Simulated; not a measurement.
TiP:

```
Ti P
1.0
     4.23391    0.00000    0.00000
    -2.11696    3.66667    0.00000
     0.00000    0.00000    4.87092
Ti P
2 2
Direct
  0.33333 0.66667 0.25000
  0.66667 0.33333 0.75000
  0.66667 0.33333 0.25000
  0.33333 0.66667 0.75000
```

The cell comes from a database or a generator and needn't be the stable form of this composition.

```yaml
Program: an electronic-structure code
Task: relaxation of cell and atoms
Functional: r2SCAN
Potentials_or_basis: built-in PAW
Cutoff: "500 eV (not typed: the program's choice for these potentials)"
k_mesh: 7 × 7 × 6
Occupations: fermi-dirac, width 0.05 eV
Spin: no spin polarisation
Hubbard_terms: Ti d U = 4 eV
```

At the start: volume 18.90 Å³/atom.

Task: Where does the relaxation end?

Result: It ends after 5 steps and the volume is 19.55 Å³/atom (+3.4 %); space group P6_3/mmc (No. 194, to 0.05 Å).

The path:
| step | energy change (eV) | largest force (eV/Å) | volume (Å³) |
| --- | --- | --- | --- |
| 1 | 0.0000 | 0.0000 | 75.62 |
| 2 | -0.0264 | 0.0000 | 77.89 |
| 3 | -0.0269 | 0.0000 | 78.19 |
| 4 | -0.0269 | 0.0000 | 78.21 |
| 5 | -0.0278 | 0.0000 | 78.21 |

Final structure:
```
Ti P
1.0
     4.28138    0.00000    0.00000
    -2.14069    3.70779    0.00000
     0.00000    0.00000    4.92704
Ti P
2 2
Direct
  0.33333 0.66667 0.25000
  0.66667 0.33333 0.75000
  0.66667 0.33333 0.25000
  0.33333 0.66667 0.75000
```

Caveat: the plane-wave basis is chosen anew once the cell has moved, so the energies of steps on either side of that aren't comparable; U without spin polarisation on a metal has little footing; the PAW data sets come from PBE, with cores solved anew for the run's functional, which leaves a small shift of forces and pressure; the U is typed as a test and isn't derived for this compound.

Run time: the r2SCAN+U cell relaxation behind this (4 atoms in its input) needed 28 s on 2 threads of Arm Neoverse V2, with a peak memory of 0.6 GiB. Command: `dft run input.yaml --threads 2 --pin off --max-ram 5632MiB --backend cpu --events-out ev --progress --plain --runs-dir out`. The host was shared, so the time is rough. The program was a development build.
